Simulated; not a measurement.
# InCo3N: projected density of states with r2SCAN+U

InCo3N:

```xyz
5
Lattice="3.8271 0.0000 0.0000 0.0000 3.8271 0.0000 0.0000 0.0000 3.8271" Properties=species:S:1:pos:R:3 pbc="T T T"
In    0.0000    0.0000    0.0000
Co    0.0000    1.9136    1.9136
Co    1.9136    0.0000    1.9136
Co    1.9136    1.9136    0.0000
N     1.9136    1.9136    1.9136
```

The cell comes from a database or a generator and needn't be the stable form of this composition.

* Program: an electronic-structure code
* Task: projected density of states
* Functional: r2SCAN
* Potentials or basis: built-in PAW
* Cutoff: 500 eV (not typed: the program's choice for these potentials)
* k mesh: 7 × 7 × 7
* Occupations: fermi-dirac, width 0.05 eV
* Spin: collinear spin, ferromagnetic start
* Starting moments: [0.0, 2.0, 2.0, 2.0, 0.0] μB
* Hubbard terms: Co d U = 1 eV
* Hubbard projectors: ortho-atomic (the default)
* Double counting: fll (the default)

```
Pressure                             : -1.0 GPa
Band gap on the k mesh               : none (metal or under the smearing width)
Net moment                           : 3.25 μB per cell
Absolute moment                      : 3.94 μB per cell
Site moments                         : In -0.05; Co +1.09; N +0.16 μB
Density of states at the Fermi level : 0.87 states/eV per cell
```

Levels at points of the mesh, in eV from the Fermi level:
Spin up:
| k point | band 34 | band 35 | band 36 | band 37 | band 38 | band 39 |
| --- | --- | --- | --- | --- | --- | --- |
| (0.00, 0.00, 0.00) | -1.90 | -1.90 | -1.35 | 1.11 | 2.51 | 2.51 |
Spin down:
| k point | band 29 | band 30 | band 31 | band 32 | band 33 | band 34 | band 35 | band 36 | band 37 | band 38 |
| --- | --- | --- | --- | --- | --- | --- | --- | --- | --- | --- |
| (0.00, 0.00, 0.00) | -1.29 | -0.96 | -0.96 | -0.96 | 0.47 | 0.94 | 0.94 | 0.94 | 1.67 | 2.50 |

States per cell in windows of 1 eV (zero at the Fermi level; states under -8 eV left out):
```
from (eV)    up  down  Co 3d down  Co 3d up  N 2p down  In 5p down  In 5p up  N 2p up
     -8.0  0.88  0.73        0.16      0.27       0.40        0.06      0.05     0.48
     -7.0  1.67  1.57        0.45      0.59       0.72        0.06      0.05     0.66
     -6.0  0.12  0.61        0.13      0.05       0.41        0.03      0.03     0.03
     -5.0  2.38  0.63        0.31      1.85       0.03        0.20      0.34     0.06
     -4.0  2.96  1.24        0.72      2.59       0.02        0.39      0.25     0.03
     -3.0  3.78  1.55        1.23      3.53       0.00        0.26      0.10     0.08
     -2.0  4.22  4.55        4.26      3.84       0.02        0.05      0.10     0.19
     -1.0  0.70  2.83        2.71      0.46       0.01        0.03      0.05     0.11
      0.0  0.54  1.68        1.59      0.27       0.04        0.02      0.06     0.07
      1.0  0.88  2.38        1.80      0.38       0.25        0.11      0.15     0.13
      2.0  1.19  1.23        0.57      0.37       0.18        0.28      0.45     0.19
      3.0  0.59  1.06        0.35      0.13       0.18        0.41      0.30     0.07
      4.0  0.65  0.64        0.13      0.10       0.05        0.26      0.28     0.05
      5.0  0.39  0.40        0.06      0.04       0.03        0.14      0.11     0.03
      6.0  0.58  0.53        0.05      0.03       0.03        0.09      0.06     0.03
      7.0  1.06  0.75        0.04      0.04       0.04        0.03      0.03     0.07
```

Eigenvalues of the final occupation matrices:
```csv
site,spin,trace,eigenvalues
site 1,1,4.50,0.69 0.90 0.96 0.97 0.97
site 1,2,3.38,0.51 0.51 0.69 0.77 0.90
site 2,1,4.50,0.69 0.90 0.96 0.97 0.97
site 2,2,3.38,0.51 0.51 0.69 0.77 0.90
site 3,1,4.50,0.69 0.90 0.96 0.97 0.97
site 3,2,3.38,0.51 0.51 0.69 0.77 0.90
```

It took 4.4 min on 2 threads of Intel(R) Xeon(R) Platinum 8259CL CPU @ 2.50GHz (Skylake/Cascade Lake) (shared host), peak memory 1.6 GiB.

Caveat: the magnetic or orbital state may not be the lowest; the PAW data sets come from PBE, with cores solved anew for the run's functional, which leaves a small shift of forces and pressure; the density of states is complete only up to the lowest level of the last band computed. The state reached can hang on the start; a lower one may exist.
